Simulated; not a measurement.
A first try at a band structure of BaSb2O6, space group P-31m, using the program, Python API.

The script, `bands_basb2o6.py`:
```python
# -*- coding: utf-8 -*-
"""Band structure of BaSb2O6."""

import dft as az
import matplotlib.pyplot as plt
import numpy as np


def main():
    lattice = az.Lattice.of(
        [5.3036, 0.0, 0.0],
        [-2.6518, 4.59305, 0.0],
        [0.0, 0.0, 5.7602],
    )
    sites = [
        ("Ba", [0.0, 0.0, 0.0]),
        ("Sb", [1 / 3, 2 / 3, 0.5]),
        ("Sb", [2 / 3, 1 / 3, 0.5]),
        ("O", [0.3875, 0.0, 0.3159]),
        ("O", [0.0, 0.3875, 0.3159]),
        ("O", [0.6125, 0.6125, 0.3159]),
        ("O", [0.0, 0.6125, 0.6841]),
        ("O", [0.6125, 0.0, 0.6841]),
        ("O", [0.3875, 0.3875, 0.6841]),
    ]
    basb2o6 = az.Crystal(lattice=lattice)
    for symbol, position in sites:
        basb2o6 = basb2o6.atom(symbol, position)

    # the path, as fractions of this cell reciprocal vectors
    path = [
        ("G", (0.0, 0.0, 0.0)),
        ("M", (0.5, 0.0, 0.0)),
        ("K", (0.33333, 0.33333, 0.0)),
        ("G", (0.0, 0.0, 0.0)),
        ("A", (0.0, 0.0, 0.5)),
        ("L", (0.5, 0.0, 0.5)),
    ]
    setup = (
        basb2o6.calculation()
        .scf(tolerance=1e-08)
        .basis(510)
        .functional("pbe")
        .occupations("fixed")
        .kpoints(spacing=0.4)
        .hubbard("O", "f", u_eff=4.0)
        .band_structure([point for _, point in path], intervals=8)
        .band_table()
        .density_of_states(energy_step=0.1)
    )
    def show(event):
        row = event["data"]
        if event["event"] == "scf_iter" and row.get("free_energy_ev") is not None:
            print(f"  iteration {row['iter']:3d}  F = {row['free_energy_ev']:.6f} eV  residual {row['dr2_ev']:.2e}")


    done = setup.session().plan().execute(on_event=show)
    summary = done.report

    n_atoms = len(summary["lattice"]["sites"])
    print("F =", round(summary["free_energy_ev"], 4), "eV for", n_atoms, "atoms")
    print("E(sigma -> 0) =", round(summary["energy_sigma0_ev"], 4), "eV, TS =", round(summary["entropy_ts_ev"], 5), "eV")
    print("closed by", summary["closed_by"], "after", summary["n_iterations"], "iterations")

    gap = None if "band_edges_ev" not in summary else summary["band_edges_ev"][1] - summary["band_edges_ev"][0]
    print("gap on the k mesh:", "none reported" if gap is None else f"{gap:.3f} eV")

    dos = done.density_of_states()
    energy = np.asarray(dos.energies_ev) - dos.fermi_ev
    fig, ax = plt.subplots(figsize=(5, 3.2))
    for spin, channel in enumerate(dos.channels):
        ax.plot(energy, (-1) ** spin * np.asarray(channel.g_bin_mean_per_ev), lw=1)
    ax.axvline(0, color="k", ls=":")
    ax.set(xlim=(-8, 8), xlabel="E - E_F (eV)", ylabel="states/eV", title="BaSb2O6")
    fig.tight_layout()
    fig.savefig("dos.png", dpi=100)
    print("states below E_F:", round(float(np.interp(0.0, energy, dos.spin_summed_integrated)), 3))

    bands = done.band_structure()
    fermi = bands.fermi_energy_ev
    for spin, channel in enumerate(bands.channels):
        print("channel", spin, "- levels within 8 eV of the Fermi level")
        for i, (label, _) in enumerate(path):
            levels = channel.eigenvalues_ev[i * 8] - fermi
            print(f"  {label:3s}", " ".join(f"{e:7.3f}" for e in levels if abs(e) < 8))


if __name__ == "__main__":
    main()
```

Output of `python bands_basb2o6.py`:
```text
Traceback (most recent call last):
  File "bands_basb2o6.py", line 89, in <module>
    main()
    ~~~~^^
  File "bands_basb2o6.py", line 57, in main
    done = setup.session().plan().execute(on_event=show)
           ~~~~~~~~~~~~~^^
  ...
dft.RefusalError: inconsistent input (hamiltonian.hubbard.sites[].l, hamiltonian.hubbard.sites[].shell): the file of O doesn't list 4f, and it can't be added: PBE doesn't bind the shell 4f of the free atom, whose level lies at +1.15 eV. Type an atom or ion with it (hamiltonian.pseudopotentials.projection_atoms), take another file or name another shell
```
(Library frames cut from the traceback.)

Why does it end like this?

The fault: a Hubbard U is put on a shell that the element's potential lacks. The change:

```diff
--- before
+++ after
@@ -45,3 +45,2 @@
         .kpoints(spacing=0.4)
-        .hubbard("O", "f", u_eff=4.0)
         .band_structure([point for _, point in path], intervals=8)
```

With that change:

`python bands_basb2o6.py` gives:
```text
  iteration   7  F = -22324.493468 eV  residual 4.02e-09
F = -22324.4935 eV for 9 atoms
E(sigma -> 0) = -22324.4935 eV, TS = 0.0 eV
closed by deck_thresholds after 7 iterations
gap on the k mesh: 3.393 eV
states below E_F: 75.891
channel 0 - levels within 8 eV of the Fermi level
  G    -5.289  -5.031  -4.246  -4.246  -3.891  -3.891  -1.478  -1.291  -1.291  -0.867  -0.830  -0.830  -0.455  -0.439  -0.439  -0.103  -0.103   3.393   6.713   7.109   7.389   7.389   7.688
  M    -7.852  -6.282  -4.690  -4.255  -3.860  -3.611  -2.988  -2.215  -2.079  -1.329  -1.318  -0.986  -0.809  -0.563  -0.482  -0.389  -0.302  -0.097   5.553   5.919   6.736   7.569   7.645
  K    -7.080  -7.080  -4.495  -4.495  -3.543  -3.388  -2.785  -2.785  -2.439  -1.001  -1.001  -0.898  -0.832  -0.602  -0.602  -0.479  -0.479  -0.051   5.847   5.847   6.950   6.950   7.610
  G    -5.289  -5.031  -4.246  -4.246  -3.891  -3.891  -1.478  -1.291  -1.291  -0.867  -0.830  -0.830  -0.455  -0.439  -0.439  -0.103  -0.103   3.393   6.713   7.109   7.389   7.389   7.688
  A    -5.085  -4.781  -3.992  -3.992  -3.774  -3.774  -1.320  -1.124  -1.124  -1.091  -1.026  -1.026  -1.015  -0.572  -0.572  -0.319  -0.319   4.195   6.662   7.102   7.107   7.221   7.221
  L    -7.646  -6.411  -4.860  -4.256  -3.798  -3.585  -3.387  -2.069  -1.858  -1.442  -1.290  -0.913  -0.679  -0.634  -0.577  -0.338  -0.225  -0.066   5.456   6.471   6.896   7.461   7.776   7.985
```

Caveats:
- Absolute energies stand on the zero of these potentials, so only differences at equal settings mean something. A total without «per atom» is that of the cell as typed.
- Along an axis with an odd division the mesh misses the point at one half; a gap read on a finite mesh is an upper bound on this functional's gap.
- Semilocal gaps usually lie well under measured ones.
- The count of states below the Fermi level is interpolated on the energy grid.
- The Fermi level of a run with fixed occupations marks the highest occupied state on its mesh, not mid-gap.
- The starting cell is as deposited in a crystallographic database; the results hold for this polymorph, which needn't be the stable one.
- Gaps and levels are Kohn-Sham values on a finite set of k-points, without spin-orbit coupling.
- The density of states is complete only as far up as bands were computed.
- Cost: roughly 8 core-seconds.

(A comment or docstring line of the script was reworded after the run, the code is as it ran; lines on the test bed's own set-up are left out of the output.)
